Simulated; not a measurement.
**Ti5Ge3: Field gradients at the nuclei**

The cell is an entry of the Crystallography Open Database (COD) whose atoms were relaxed with PBE, the cell held.

Space group P6_3/mcm (No. 193); a = 7.5370, c = 5.2230 Å, γ = 120.00°.

```csv
site,Wyckoff,site symmetry,x,y,z
Ti1,4d,3.2,0.3333,0.6667,0.0000
Ti5,6g,m2m,0.2498,0.0000,0.2500
Ge,6g,m2m,0.6102,0.0000,0.2500
```

One atom of each set is listed.

The numbers come from a DFT calculation (PBEsol, plane waves and PAW, scalar-relativistic, 420 eV cutoff, Γ-centred 6×6×7 k-points, Fermi–Dirac smearing 0.05 eV).

V_zz is the principal component of the electric field gradient with the largest magnitude, η = (V_xx − V_yy)/V_zz and C_Q = eQV_zz/h.

Ti-49: I = 7/2, Q = 247.0 mb; Ge-73: I = 9/2, Q = -196.0 mb. Q values from Pyykkö, Mol. Phys. 116, 1328 (2018).

(1) Give the quadrupolar parameters of the distinct sites.

Answers

(1) 

```
site  atoms                                first shell  V_zz (10²¹ V/m²)     η  C_Q (MHz)
 Ti1      4        8 Ti at 2.61–3.16 Å, 6 Ge at 2.67 Å             -1.67  0.00      -9.97
 Ti5      6  5 Ge at 2.58–2.82 Å, 10 Ti at 3.16–3.26 Å             -3.79  0.10      -22.6
  Ge      6        9 Ti at 2.58–2.82 Å, 2 Ge at 3.09 Å              7.84  0.65      -37.1
```

An axis of threefold or higher order runs through Ti1, so V_zz lies along it and η is zero.

With no gap above 0.1 eV, as in a metal, the gradients converge slowly in k; expect changes of a tenth or more on a denser mesh.

The run took 18 s of wall time (66 s of CPU time) and 1.5 GiB at its peak, on 4 threads of Intel Xeon Platinum 8375C CPU @ 2.90GHz (Ice Lake) (x86_64; 16 cores open to the job, memory cap 8.0 GiB, no GPU), a shared host with a load of 0.6 a core.
